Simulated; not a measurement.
## Si3N4 with Zr replacing Si: what each run costs

Si3N4 with Zr replacing Si, neutral cell. Cell: 42 atoms, space group Pm, a = 7.604 Å, b = 7.604 Å, c = 8.719 Å, α = 90.00°, β = 90.00°, γ = 120.00°.

All runs are DFT with the program on 1 thread of Intel Xeon 6975P-C (Granite Rapids) (x86_64; 16 cores open to the job, memory cap 3.0 GiB, no GPU), a shared host.

Task: Rank the runs by wall time, shortest first.
A. single point at relaxed positions, r2SCAN, 500 eV, 3×3×2 k-points, smearing 0.01 eV
B. relaxation of the ions, PBE, 420 eV, 3×3×2 k-points, smearing 0.01 eV
C. single point, PBE, 420 eV, 3×3×2 k-points, smearing 0.01 eV

Result: C (52 s, 1.1 GiB), A (97 s, 1.9 GiB), B (3 min, 1.2 GiB).
